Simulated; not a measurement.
Quadrupolar parameters in Ta₅Si₃

The cell is an entry of the Crystallography Open Database (COD), its atoms then relaxed with PBE in this cell.

Space group I4/mcm (No. 140); a = 6.5170, c = 11.8730 Å.

```
site  Wyckoff  site symmetry       x       y       z
 Ta1      16l            ..m  0.1646  0.6646  0.1503
 Ta9       4c          4/m..  0.0000  0.0000  0.0000
Si11       4a            422  0.0000  0.0000  0.2500
Si13       8h           m.2m  0.8699  0.3699  0.5000
```

One atom of each set is listed; the run and its k-mesh use a cell of 16 atoms with edges of 7.52, 7.52, 7.52 Å.

All values are calculated (DFT, PBEsol, plane waves and PAW, scalar-relativistic, 420 eV cutoff, Γ-centred 8×8×8 k-points, Fermi–Dirac smearing 0.05 eV), not measured.

V_zz is the principal component of the electric field gradient with the largest magnitude, η = (V_xx − V_yy)/V_zz and C_Q = eQV_zz/h.

181Ta: I = 7/2, Q = 3170 mb. Q values from Pyykkö, Mol. Phys. 116, 1328 (2018).

(1) What field gradients does the calculation give at each kind of site?

Results:

(1) 

```tsv
site	atoms	first shell	V_zz (10²¹ V/m²)	η	C_Q (MHz)
Ta1	8	5 Si at 2.60–2.71 Å, 6 Ta at 2.84–3.19 Å; also 5 Ta at 3.44–3.57 Å	-9.24	0.76	-709
Ta9	2	6 Si at 2.56–2.97 Å, 8 Ta at 3.02 Å	12.42	0.00	952
Si11	2	10 Ta at 2.71–2.97 Å	1.96	0.00	–
Si13	4	1 Si at 2.40 Å, 8 Ta at 2.56–2.63 Å	2.24	0.68	–
```

An axis of threefold or higher order runs through Ta9 and Si11, so V_zz lies along it and η is zero. At Si13 V_zz points along its shortest bond, to Si (within 1°).

Si has no stable isotope with a ground-state quadrupole moment in the table, so no C_Q is given.

With no gap above 0.1 eV, as in a metal, the gradients converge slowly in k; expect changes of a tenth or more on a denser mesh. Without spin–orbit coupling the gradients at and beside Ta can be off by some per cent, at some sites by more.

The run behind this (16 atoms in its input) took 29 s of wall time on 4 threads of Intel Xeon Platinum 8488C (Sapphire Rapids), with a peak memory of 1.5 GiB. Command: `dft run input.yaml --threads 4 --pin off --max-ram 8192MiB --backend cpu --events-out ev --progress --plain --runs-dir out`. The host was shared, and the program was a development build.
